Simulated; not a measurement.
# Yb (Fm-3m): further runs

One crystal, Yb, is run at these levels: PBE; tasks: relaxation of cell and atoms.

Everything below comes from runs of the program. Logs are shortened: lines on timing, memory, paths and dates and some standing lists are left out, and cuts for length are marked.

### Step 1. The structure

Symmetry: Fm-3m, No. 225, cubic system. Conventional cell: a = 5.486 Å, b = 5.486 Å, c = 5.486 Å, α = 90.00°, β = 90.00°, γ = 90.00°. Yb (site symmetry m-3m) has 12 Yb at 3.88 Å as nearest neighbours.

### Step 2. Relaxation of cell and atoms, PBE, collinear spin, ferromagnetic start, target pressure 5 GPa, at which the enthalpy is minimised

Contents of input.yaml:

```yaml
crystal:
  lattice:
    - [0.0, 2.7431, 2.7431]
    - [2.7431, 0.0, 2.7431]
    - [2.7431, 2.7431, 0.0]
  atoms:
    - { symbol: Yb, position: [0.0, 0.0, 0.0], spin: 1.0 }
hamiltonian:
  xc: pbe
  pseudopotentials: { kind: paw }
magnetization:
  spin_polarized: true
kpoints:
  mp_grid: { grid: [8, 8, 8] }
scf:
  occupations: { method: fermi_dirac, width: 0.05 }
output:
  forces: true
  stress: true
  eigenvalues: true
relax:
  f_tol: 0.01
  max_steps: 40
  cell: { stress_tol: 0.05, p_target: 5.0 }
```

Potentials or basis: built-in PAW.

The run is started by

```console
dft run input.yaml --threads 2 --pin off --max-ram 5632MiB --backend cpu --events-out ev --progress --plain --runs-dir out
```

What it wrote:

```text
Warning: where an SCF of this run starts from atoms to list the orders of its open shells, Yb (site 0, from 0) starts with 0.44 μB on its 4f shell and 0.44 μB on its 5d shell, in the place of the 1.00 μB that the deck gives it: its open shells can hold no more by Hund's first rule. To start from spheres of the given moment, type scf.initial_density.shell_occupations: []
Warning: RAYON_NUM_THREADS=2 ignored (pool sized by the plan → 2); use --threads N
Engine: dft, aarch64-unknown-linux-gnu
Pseudopotentials: kind: paw
Pseudopotential: Yb, paw, valence charge 24, recommended cutoff 420 eV (normal), Yb.paw
Functional definition: PBE
  parameter kappa = 0.804
  parameter beta = 0.06672455060314922
  exchange = pbe_x(kappa = kappa, mu = beta*pi^2/3)
  correlation = pbe_c(beta = beta)
Crystal: 1 atoms, lattice volume = 41.281 Å³
Basis set: ecut = 420 eV, 869 PW (Γ), exchange–correlation on 54×54×54 points (8 copies of the dense FFT grid, shifted against one another)
Bands: 17, of which v1, the nominal top of the filled ones, is band 12 counted from 1 (11 counted from 0)
Symmetry: 48 space group operations
Space group: Fm-3m (ITA 225), of the structure as read, at distance tolerance 3.5e-5 Å
Magnetic group: BNS 225.116 (UNI 1618), of the structure as read, at distance tolerance 3.5e-5 Å
k-points: 29 of 512
Non-local potential: Yb, projectors of the file, l = 0: 3, l = 1: 2, l = 2: 2, l = 3: 3
PAW form: soft (Blöchl's): semilocal exchange-correlation on the pseudo side does not see the compensation charge
PAW one-centre angular grid: Yb, 590 points (default); XC on 64 Gauss nodes
Initial density: superposition of atomic densities (chi_scale 0.1, normalization cell)
Starting moments: Σ|m| = 1 μB on 1 of 1 site
Initial wavefunctions: pseudopotential atomic-orbital guess
Functional: x = pbe(κ = 0.804, μ = 0.2195149727645171), c = pbe(β = 0.06672455060314922)
iter 1 solved again at ethr=2.03e-4 eV; its pass at ethr=3.10e-3 eV (dr2=4.88e-2 eV) is discarded
SCF iter   1: F=—  HF=-13794.827109 eV  |F-HF|=—  |Δ(HF+E_count)|=         —  Δρ=2.53e-2 (↑2.53e-2 ↓2.22e-2)  dr2=4.90e-2  dr2_m=2.07e-1  M=0.325 μB ∫|m|=0.325 μB  β_m=0.30  ethr=2.03e-4  ⟨swp⟩=1.9  Hψ=6885  notcnv=0
Mixer restart at iter 1: flushing history
preconditioner: auto → Kerker (q_TF=auto, 2.492 Å⁻¹)  [metal: Δε(μ)=0.047 eV  Ē_g=10.166 eV  σ=0.050 eV  W_gap=0.23  n_scr=14 (ndim 8)  ℏωp=27.1 eV  f_vac=0.000  D(μ)=4.40/eV (n_scr^D=58)]
spin=Collinear: Kerker preconditioning applied to the charge; magnetization (m = ρ↑ − ρ↓) channel mixes plain (no charge-response kernel on spin).
SCF iter   2: F=—  HF=-13794.845104 eV  |F-HF|=—  |Δ(HF+E_count)|=   1.80e-2  Δρ=1.99e-2 (↑1.94e-2 ↓1.99e-2)  dr2=3.00e-2  dr2_m=1.42e-1  M=0.260 μB ∫|m|=0.260 μB  β_m=0.47  ethr=2.03e-4  ⟨swp⟩=1.4  Hψ=1085  notcnv=0
SCF iter   3: F=—  HF=-13794.980019 eV  |F-HF|=—  |Δ(HF+E_count)|=   1.35e-1  Δρ=7.81e-3 (↑7.81e-3 ↓4.52e-3)  dr2=6.08e-3  dr2_m=1.37e-2  M=0.056 μB ∫|m|=0.064 μB  β_m=0.49  ethr=1.25e-4  ⟨swp⟩=3.1  Hψ=2626  notcnv=0
SCF iter   4: F=—  HF=-13794.966657 eV  |F-HF|=—  |Δ(HF+E_count)|=   1.34e-2  Δρ=7.60e-3 (↑7.60e-3 ↓1.84e-3)  dr2=3.08e-2  dr2_m=3.84e-3  M=0.011 μB ∫|m|=0.046 μB  β_m=0.74  ethr=2.53e-5  ⟨swp⟩=3.0  Hψ=2980  notcnv=0  defer=11
SCF iter   5: F=—  HF=-13794.976788 eV  |F-HF|=—  |Δ(HF+E_count)|=   1.01e-2  Δρ=3.22e-3 (↑2.90e-3 ↓3.22e-3)  dr2=1.58e-2  dr2_m=5.03e-5  M=0.018 μB ∫|m|=0.036 μB  β_m=0.87  ethr=2.53e-5  ⟨swp⟩=2.0  Hψ=1874  notcnv=0  defer=10
SCF iter   6: F=—  HF=-13794.992972 eV  |F-HF|=—  |Δ(HF+E_count)|=   1.62e-2  Δρ=3.17e-3 (↑3.17e-3 ↓1.95e-3)  dr2=2.59e-3  dr2_m=2.32e-3  M=0.001 μB ∫|m|=0.008 μB  β_m=0.87  ethr=2.53e-5  ⟨swp⟩=3.1  Hψ=2600  notcnv=0  defer=11
SCF iter   7: F=—  HF=-13794.990842 eV  |F-HF|=—  |Δ(HF+E_count)|=   2.13e-3  Δρ=2.02e-3 (↑8.19e-4 ↓2.02e-3)  dr2=7.27e-4  dr2_m=7.34e-4  M=0.010 μB ∫|m|=0.013 μB  β_m=0.80  ethr=1.08e-5  ⟨swp⟩=2.2  Hψ=1878  notcnv=0  defer=11
SCF iter   8: F=—  HF=-13794.992328 eV  |F-HF|=—  |Δ(HF+E_count)|=   1.49e-3  Δρ=4.05e-4 (↑1.24e-4 ↓4.05e-4)  dr2=4.69e-5  dr2_m=2.33e-5  M=0.003 μB ∫|m|=0.005 μB  β_m=0.90  ethr=3.03e-6  ⟨swp⟩=2.9  Hψ=1900  notcnv=0  defer=11
[... 8 lines left out ...]
[... 121 lines left out ...]
SCF iter   8: F=-13794.953551 eV  HF=-13794.953551 eV  |F-HF|=1.54e-8  |Δ(HF+E_count)|=   4.23e-9  Δρ=3.48e-6 (↑3.18e-6 ↓3.48e-6)  dr2=1.04e-8  dr2_m=7.52e-12  M=0.000 μB ∫|m|=0.000 μB  ethr=4.09e-12  ⟨swp⟩=2.8  Hψ=3982  notcnv=0
the starting moments were not kept: the SCF closed with an absolute magnetisation of 9.0e-6 μB, where they sum to 1 μB in size (1 site). That is at most 0.1 of that sum. Measured as dr2_m measures the in/out step, that magnetisation stands 4.1e-11 eV from none, at or under the dr2_threshold of 2.2e-8 eV: it is no larger than a step whose dr2_m would equal this threshold.
SCF 7 converged in 8 iterations: F = -13794.953551 eV  dr2 = 1.04e-8
relax step   7: F+E_penalty+E_count = -13794.95355099 eV  Δ(F+E_penalty+E_count) = +2.389e-3 eV  max|allowed force component| = 0.000e0 eV/Å  Δτ_max = 0.0000 Å  P = +4.999 GPa  Ω = 29.523 Å³  energy of the carried Pulay correction = +2.094e-5 eV  (8 SCF iters, dr2 threshold 2.24e-8 eV, accepted)
iter 1 solved again at ethr=1.04e-8 eV; its pass at ethr=3.10e-3 eV (dr2=2.49e-6 eV) is discarded
SCF iter   1: F=—  HF=-13794.953525 eV  |F-HF|=—  |Δ(HF+E_count)|=         —  Δρ=2.25e-6 (↑2.06e-6 ↓2.25e-6)  dr2=2.45e-9  dr2_m=1.11e-11  M=0.000 μB ∫|m|=0.000 μB  β_m=0.65  ethr=1.04e-8  ⟨swp⟩=5.1  Hψ=9280  notcnv=0
preconditioner: auto → Kerker (q_TF=auto, 2.636 Å⁻¹)  [metal: Δε(μ)=0.105 eV  Ē_g=11.111 eV  σ=0.050 eV  W_gap=0.47  n_scr=14 (ndim 8)  ℏωp=32.1 eV  f_vac=0.000  D(μ)=1.05/eV (n_scr^D=8)]
spin=Collinear: Kerker preconditioning applied to the charge; magnetization (m = ρ↑ − ρ↓) channel mixes plain (no charge-response kernel on spin).
SCF iter   2: F=—  HF=-13794.953525 eV  |F-HF|=—  |Δ(HF+E_count)|=   6.50e-7  Δρ=3.26e-6 (↑2.95e-6 ↓3.26e-6)  dr2=8.82e-9  dr2_m=7.63e-12  M=0.000 μB ∫|m|=0.000 μB  β_m=0.30  ethr=1.02e-11  ⟨swp⟩=3.4  Hψ=2427  notcnv=0
SCF iter   3: F=—  HF=-13794.953525 eV  |F-HF|=—  |Δ(HF+E_count)|=   1.03e-9  Δρ=1.56e-6 (↑1.31e-6 ↓1.56e-6)  dr2=1.87e-9  dr2_m=6.89e-12  M=0.000 μB ∫|m|=0.000 μB  β_m=0.41  ethr=1.02e-11  ⟨swp⟩=2.2  Hψ=1782  notcnv=0
SCF iter   4: F=—  HF=-13794.953525 eV  |F-HF|=—  |Δ(HF+E_count)|=  5.93e-10  Δρ=4.55e-7 (↑3.07e-7 ↓4.55e-7)  dr2=2.49e-10  dr2_m=2.40e-12  M=0.000 μB ∫|m|=0.000 μB  β_m=0.70  ethr=7.78e-12  ⟨swp⟩=2.3  Hψ=1507  notcnv=0
SCF iter   5: F=—  HF=-13794.953525 eV  |F-HF|=—  |Δ(HF+E_count)|=  4.18e-11  Δρ=3.07e-7 (↑1.98e-7 ↓3.07e-7)  dr2=8.59e-11  dr2_m=9.66e-13  M=0.000 μB ∫|m|=0.000 μB  β_m=0.80  ethr=1.04e-12  ⟨swp⟩=2.0  Hψ=1683  notcnv=0
SCF iter   6: F=—  HF=-13794.953525 eV  |F-HF|=—  |Δ(HF+E_count)|=  4.00e-11  Δρ=6.94e-8 (↑6.94e-8 ↓3.12e-8)  dr2=1.42e-12  dr2_m=1.39e-13  M=0.000 μB ∫|m|=0.000 μB  β_m=0.90  ethr=1.00e-12  ⟨swp⟩=2.3  Hψ=1586  notcnv=0
SCF iter   7: F=—  HF=-13794.953525 eV  |F-HF|=—  |Δ(HF+E_count)|=  1.46e-11  Δρ=5.98e-8 (↑5.98e-8 ↓3.76e-8)  dr2=2.12e-12  dr2_m=3.55e-14  M=0.000 μB ∫|m|=0.000 μB  β_m=0.95  ethr=1.00e-12  ⟨swp⟩=1.0  Hψ=986  notcnv=0
SCF iter   8: F=-13794.953525 eV  HF=-13794.953525 eV  |F-HF|=3.64e-12  |Δ(HF+E_count)|=  1.82e-12  Δρ=4.54e-8 (↑4.54e-8 ↓3.67e-8)  dr2=1.65e-12  dr2_m=5.56e-15  M=0.000 μB ∫|m|=0.000 μB  ethr=1.00e-12  ⟨swp⟩=5.2  Hψ=4872  notcnv=0
the starting moments were not kept: the SCF closed with an absolute magnetisation of 2.2e-7 μB, where they sum to 1 μB in size (1 site). That is at most 0.1 of that sum. Measured as dr2_m measures the in/out step, that magnetisation stands 2.2e-14 eV from none, at or under the dr2_threshold of 1.0e-11 eV: it is no larger than a step whose dr2_m would equal this threshold.
SCF 8 converged in 8 iterations: F = -13794.953525 eV  dr2 = 1.65e-12
relax step   8: F+E_penalty+E_count = -13794.95352528 eV  Δ(F+E_penalty+E_count) = +2.571e-5 eV  max|allowed force component| = 0.000e0 eV/Å  Δτ_max = 0.0000 Å  P = +4.999 GPa  Ω = 29.523 Å³  stress off target by 1.06e-3 GPa  SCF on the basis re-selected at this cell (its energy is not comparable with the rows above)  (8 SCF iters)
basis re-selected at this cell: Δ(F+E_penalty+E_count) = +2.571e-5 eV, ΔP = +0.000 GPa vs the last step (what re-selecting the basis moved, of the pressure what is left beyond the Pulay correction that the steps carried, after the strain that the cell walked since its last selection, with what the two solves' SCF thresholds leave and, on support functions, any second-order correction that the steps lacked; it is no measure of the basis error at this ecutwfc). This SCF's stress stands 1.06e-3 GPa from its target on what of the cell is left free (relax.cell.stress_tol is 5.00e-2 GPa) and its largest allowed force component is 0.00e0 eV/Å (relax.f_tol is 1.00e-2 eV/Å): within both
SCF converged after 8 iterations
Magnetization: 0.0000 μB (12.0000 up, 12.0000 down)
Absolute magnetization: 0.0000 μB (∫|ρ↑−ρ↓|, with the PAW one-centre terms)
Spin contamination: 0.0000 ħ² per cell (⟨S²⟩ above its minimum at these occupations)
Per-site moments (μB) at R_I (Å): [(-1.4262023062070771e-8, 1.4310329963417288)]
Free energy (F): -13794.953525 eV
Harris-Foulkes:  -13794.953525 eV  (|F-HF|=3.64e-12)
Internal energy: -13794.942048 eV  (E = F + TS)
E sigma→0 (E₀):  -13794.947787 eV
Entropy (-TS):   -0.011477 eV (-11.477 meV/atom)
Fermi energy:    13.256556 eV
--- Per-component energies (eV) ---
  E_band       = 63.068774
  E_kinetic    = 358.882553
  E_local      = -5858.156465  (includes V_loc(G=0)·N_el)
  E_nonlocal   = 545.028915
  E_hartree    = 2551.193766
  E_xc         = -165.022072
  E_vxc        = -205.631890  (∫ρ·V_xc dr)
  E_paw        = -7351.349750  (= ΣΔE_a)
  E_vpaw       = 120.558256  (= ΣTr[D̂ρ^β])
  E_aug_tail   = 0.000003  (compensation charges beyond the density's cutoff)
  E_ewald      = -3875.518999
  E_smearing   = -0.011477  (= −TS)
  E_closure    = 0.000000  (closes the sum)
  Σ components = -13794.953525   (vs F -13794.953525, Δ=0.00e0)
--- Forces (eV/Å), atoms counted from 1 ---
  atom   1  Yb    -0.00000000     0.00000000     0.00000000
  max |Σ_I F_I| component: 1.31e-31 eV/Å
--- Stress (GPa, compression-positive) ---
        4.998938      -0.000000      -0.000000
       -0.000000       4.998938      -0.000000
       -0.000000      -0.000000       4.998938
  P = ⅓ Tr σ = 4.9989 GPa (49.989 kbar)
--- Band table (eV; the first three rows and the last of 58) ---
  k-point 0 ↑: bands = ["-38.2161", "-10.2736", "-10.2736", "-10.2736", "7.7265", "12.6881", "12.8254", "12.8254", "12.8254", "12.9648", "12.9648", "12.9648", "16.3534", "16.3534", "16.3534", "18.9593", "18.9593"]
  k-point 1 ↑: bands = ["-38.2101", "-10.3741", "-10.2862", "-10.2862", "8.1680", "12.6913", "12.8156", "12.8372", "12.8372", "12.9362", "12.9362", "12.9655", "15.8477", "16.5615", "16.5615", "18.7224", "18.7224"]
  k-point 2 ↑: bands = ["-38.1956", "-10.6083", "-10.3163", "-10.3163", "9.3275", "12.7101", "12.7927", "12.8564", "12.8564", "12.8949", "12.8949", "12.9673", "14.9471", "16.6494", "16.6494", "18.8939", "18.8939"]
  k-point 28 ↓: bands = ["-38.1613", "-10.6949", "-10.6949", "-10.5136", "12.6601", "12.7638", "12.8196", "12.8196", "12.8629", "12.8629", "12.9118", "13.2245", "14.2690", "14.2690", "16.7984", "21.4957", "22.1746"]
--- Relaxed structure (6 steps of the walk, 6 accepted, 2 SCFs on fresh bases) ---
  F+E_penalty+E_count = -13794.95352528 eV   max|allowed force component| = 0.000e0 eV/Å   (the final SCF, on the basis selected at the relaxed cell)
  cell:  # Å, volume = 29.5231 Å³
    - [-5.541217085773954e-34, 2.4530742686422795, 2.4530742686422795]
    - [2.4530742686422795, -5.159064183306784e-34, 2.4530742686422795]
    - [2.4530742686422795, 2.4530742686422795, -1.273843008223896e-35]
  atoms:
    - { symbol: Yb, position: [0.0, 0.0, 0.0] }
```

Wall time 13 s (2 threads of Arm Neoverse V2, shared host); peak memory 0.32 GiB.

Results:

```
Free energy                                            : -13794.9535 eV
Relaxed volume                                         : 29.52 Å³/atom
Relaxed cell                                           : a = 3.469 Å, b = 3.469 Å, c = 3.469 Å, α = 60.00°, β = 60.00°, γ = 60.00°
Space group after relaxing (to 0.05 Å)                 : Fm-3m (No. 225)
Energy change on relaxing (the enthalpy is what falls) : +38.9 meV/atom
Ionic steps                                            : 8
Pressure after relaxing                                : 5.0 GPa
Band gap on the k mesh                                 : none (metal or under the smearing width)
Net moment                                             : 0.00 μB per cell
Absolute moment                                        : 0.00 μB per cell
```

The path:
| step | energy change (eV) | largest force (eV/Å) | volume (Å³) |
| --- | --- | --- | --- |
| 1 | 0.0000 | 0.0000 | 41.28 |
| 2 | -0.0438 | 0.0000 | 35.53 |
| 3 | 0.0145 | 0.0000 | 30.35 |
| 4 | 0.0403 | 0.0000 | 29.44 |
| 5 | 0.0353 | 0.0000 | 29.60 |
| 6 | 0.0365 | 0.0000 | 29.60 |
| 7 | 0.0389 | 0.0000 | 29.52 |
| 8 | 0.0389 | 0.0000 | 29.52 |

Final structure:
```
CELL_PARAMETERS angstrom
0.00000 2.45307 2.45307
2.45307 0.00000 2.45307
2.45307 2.45307 0.00000
ATOMIC_POSITIONS crystal
Yb 0.00000 0.00000 0.00000
```

Caveat: the volume moved by over 15 %; the plane-wave basis is chosen anew once the cell has moved, so the energies of steps on either side of that aren't comparable; spin-orbit coupling is left out, which moves the levels of the heavy elements; the starting moments weren't kept. The state reached can hang on the start; a lower one may exist.

### Step 3. Relaxation of cell and atoms, PBE, collinear spin, ferromagnetic start, target pressure 10 GPa, at which the enthalpy is minimised

input.yaml: that of step 2 with these lines changed.

```diff
@@ -23,2 +23,2 @@
   max_steps: 40
-  cell: { stress_tol: 0.05, p_target: 5.0 }
+  cell: { stress_tol: 0.05, p_target: 10.0 }
```

Potentials or basis: built-in PAW.

The run is started by

```console
dft run input.yaml --threads 2 --pin off --max-ram 5632MiB --backend cpu --events-out ev --progress --plain --runs-dir out
```

It took 15 s on 2 threads of Arm Neoverse V2, shared host; peak memory 0.32 GiB.

The run converged. Its results:

| Item | Value |
| --- | --- |
| Free energy | -13794.7976 eV |
| Relaxed volume | 26.12 Å³/atom |
| Relaxed cell | a = 3.331 Å, b = 3.331 Å, c = 3.331 Å, α = 60.00°, β = 60.00°, γ = 60.00° |
| Space group after relaxing (to 0.05 Å) | Fm-3m (No. 225) |
| Energy change on relaxing (the enthalpy is what falls) | +194.9 meV/atom |
| Ionic steps | 9 |
| Pressure after relaxing | 10.0 GPa |
| Band gap on the k mesh | none (metal or under the smearing width) |
| Net moment | 0.00 μB per cell |
| Absolute moment | 0.00 μB per cell |

The path:
| step | energy change (eV) | largest force (eV/Å) | volume (Å³) |
| --- | --- | --- | --- |
| 1 | 0.0000 | 0.0000 | 41.28 |
| 2 | -0.0438 | 0.0000 | 35.53 |
| 3 | 0.0145 | 0.0000 | 30.35 |
| 4 | 0.2219 | 0.0000 | 25.69 |
| 5 | 0.1879 | 0.0000 | 26.22 |
| 6 | 0.1898 | 0.0000 | 26.19 |
| 7 | 0.1909 | 0.0000 | 26.19 |
| 8 | 0.1949 | 0.0000 | 26.12 |
| 9 | 0.1949 | 0.0000 | 26.12 |

Final structure:
```
Yb
1.0
     0.00000    2.35505    2.35505
     2.35505    0.00000    2.35505
     2.35505    2.35505    0.00000
Yb
1
Direct
  0.00000 0.00000 0.00000
```

Levels at points of the mesh, in eV from the Fermi level:
Spin up:
```
             k point  band 9  band 10  band 11  band 12  band 13  band 14  band 15  band 16
  (0.00, 0.00, 0.00)   -0.46    -0.29    -0.29    -0.29     3.26     3.26     3.26     6.21
 (0.00, 0.00, -0.50)   -0.43    -0.31    -0.31    -0.28     1.53     2.96     2.96     8.42
(0.00, -0.50, -0.50)   -0.42    -0.41    -0.35    -0.34    -0.34     3.42     8.47     9.11
```
Spin down:
```csv
k point,band 10,band 11,band 12,band 13,band 14,band 15
"(0.00, 0.00, 0.00)",-0.29,-0.29,-0.29,3.26,3.26,3.26
"(0.00, 0.00, -0.50)",-0.31,-0.31,-0.28,1.53,2.96,2.96
"(0.00, -0.50, -0.50)",-0.41,-0.35,-0.34,-0.34,3.42,8.47
```

Caveat: the volume moved by over 15 %; the plane-wave basis is chosen anew once the cell has moved, so the energies of steps on either side of that aren't comparable; spin-orbit coupling is left out, which moves the levels of the heavy elements; the starting moments weren't kept. The state reached can hang on the start; a lower one may exist.

### Step 4. Relaxation of cell and atoms, PBE, collinear spin, ferromagnetic start, target pressure 20 GPa, at which the enthalpy is minimised

input.yaml: that of step 3 with these lines changed.

```diff
@@ -23,2 +23,2 @@
   max_steps: 40
-  cell: { stress_tol: 0.05, p_target: 10.0 }
+  cell: { stress_tol: 0.05, p_target: 20.0 }
```

The run is started by

```console
dft run input.yaml --threads 2 --pin off --max-ram 5632MiB --backend cpu --events-out ev --progress --plain --runs-dir out
```

It took 17 s on 2 threads of Arm Neoverse V2, shared host; peak memory 0.32 GiB.

Results (log left out):

```yaml
Free_energy: -13794.4373 eV
Relaxed_volume: 22.11 Å³/atom
Relaxed_cell: a = 3.150 Å, b = 3.150 Å, c = 3.150 Å, α = 60.00°, β = 60.00°, γ = 60.00°
Space_group_after_relaxing_to_0.05_Å: Fm-3m (No. 225)
Energy_change_on_relaxing_the_enthalpy_is_what_falls: +555.1 meV/atom
Ionic_steps: 10
Pressure_after_relaxing: 20.0 GPa
Band_gap_on_the_k_mesh: none (metal or under the smearing width)
Net_moment: 0.00 μB per cell
Absolute_moment: 0.00 μB per cell
```

The path:
```tsv
step	energy change (eV)	largest force (eV/Å)	volume (Å³)
1	0.0000	0.0000	41.28
2	-0.0438	0.0000	35.53
3	0.0145	0.0000	30.35
4	0.2219	0.0000	25.69
5	0.6295	0.0000	21.53
6	0.5352	0.0000	22.26
7	0.5492	0.0000	22.15
8	0.5502	0.0000	22.15
9	0.5551	0.0000	22.11
10	0.5551	0.0000	22.11
```

Final structure:
```
Yb
1.0
     0.00000    2.22762    2.22762
     2.22762    0.00000    2.22762
     2.22762    2.22762    0.00000
Yb
1
Direct
  0.00000 0.00000 0.00000
```

Levels at points of the mesh, in eV from the Fermi level:
Spin up:
```tsv
k point	band 10	band 11	band 12	band 13	band 14	band 15
(0.00, 0.00, 0.00)	-0.30	-0.30	-0.30	3.44	3.44	3.44
(0.00, 0.00, -0.50)	-0.35	-0.35	-0.30	2.50	3.06	3.06
(0.00, -0.50, -0.50)	-0.48	-0.38	-0.38	-0.38	4.74	9.65
```
Spin down:
| k point | band 10 | band 11 | band 12 | band 13 | band 14 | band 15 |
| --- | --- | --- | --- | --- | --- | --- |
| (0.00, 0.00, 0.00) | -0.30 | -0.30 | -0.30 | 3.44 | 3.44 | 3.44 |
| (0.00, 0.00, -0.50) | -0.35 | -0.35 | -0.30 | 2.50 | 3.06 | 3.06 |
| (0.00, -0.50, -0.50) | -0.48 | -0.38 | -0.38 | -0.38 | 4.74 | 9.65 |

Caveat: the volume moved by over 15 %; the plane-wave basis is chosen anew once the cell has moved, so the energies of steps on either side of that aren't comparable; spin-orbit coupling is left out, which moves the levels of the heavy elements; the starting moments weren't kept.

### Step 5. Summary

| cell | target pressure (GPa) | gap on the mesh (eV) | pressure (GPa) | moment (μB) |
| --- | --- | --- | --- | --- |
| relaxed to 5 GPa | 5 | none | 5.0 | 0.00 |
| relaxed to 10 GPa | 10 | none | 10.0 | 0.00 |
| relaxed to 20 GPa | 20 | none | 20.0 | 0.00 |

Alike in all rows: task relaxation of cell and atoms; level PBE; potentials or basis built-in PAW; spin collinear, ferromagnetic start; k mesh 8 × 8 × 8; cutoff (eV) 420; smearing fermi-dirac 0.05 eV.

Caveats: the volume moved by over 15 %; the plane-wave basis is chosen anew once the cell has moved, so the energies of steps on either side of that aren't comparable; spin-orbit coupling is left out, which moves the levels of the heavy elements; the starting moments weren't kept.

Total energies depend on the potentials used, so only differences within one code and one set of settings carry meaning.
